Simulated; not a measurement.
**AlGaN2: opening a crack plane**

AlGaN2, P-4m2, a = 3.115 Å, c = 4.384 Å. The structure is a Materials Project entry; whether it is the stable form wasn't checked. The program: LDA, PAW, 420 eV, Γ-centred 7×7×2 mesh on 12 atoms, Gaussian smearing 0.05 eV; no spin polarisation. One cut on (001) per cell of 12 atoms is opened rigidly by x, between planes of Ga and N that stand 1.14 Å apart; y is the energy per area (9.705 Å², 1 eV/Å² = 16.02 J/m²).

```
x (Å) y (J/m²)
 0.00     0.000
 0.25         ?
 0.50     2.183
 0.75     4.104
 1.00     5.839
 1.50     8.253
 2.00     9.320
 3.00    10.057
 4.50    10.235
 6.00    10.278
```

Q: Fit the universal binding curve y = W[1 − (1 + x/l) e^(−x/l)] to the other rows, give the peak stress, and predict the missing value.

A: Least squares gives W = 10.3 J/m² and l = 0.532 Å. The stress dy/dx peaks at x = l with W/(e l) = 71.2 GPa, for rigid faces. At x = 0.25: x/l = 0.470, y = 0.837 J/m². The run gave 0.636 J/m², so the fit is 0.201 J/m² too high, within twice the rms miss on the fitted rows (0.172 J/m²).

Cost: 12 runs of about 11 core-minutes in all, on Intel Xeon Processor @ 2.50GHz (Skylake/Cascade Lake) (shared hosts).

Separating the Ga and N planes costs about 10.3 J/m², most of it spent within the first 2 Å, as expected when strong, directional polar-covalent bonds are broken. In this zincblende-derived structure each Ga atom loses two bonds to N across the cut, leaving partly filled dangling orbitals on both faces, so the work is large.

The misfit to the universal curve is systematic: the fit lies too high up to 0.75 Å and too low from 1.00 to 2.00 Å. The computed curve thus starts softer and then climbs more steeply, and its mean slope between 0.50 and 0.75 Å already exceeds the fitted peak of 71.2 GPa, which therefore understates the rigid peak stress. Bond geometry is a probable cause: the Ga–N bonds are inclined to the surface normal, so a small opening partly rotates them and stretches them by less than x, whereas later opening acts more directly along them.

A single polar cut doesn't show where the crystal would cleave; nonpolar planes, which cut fewer bonds per area, are the likelier candidates.
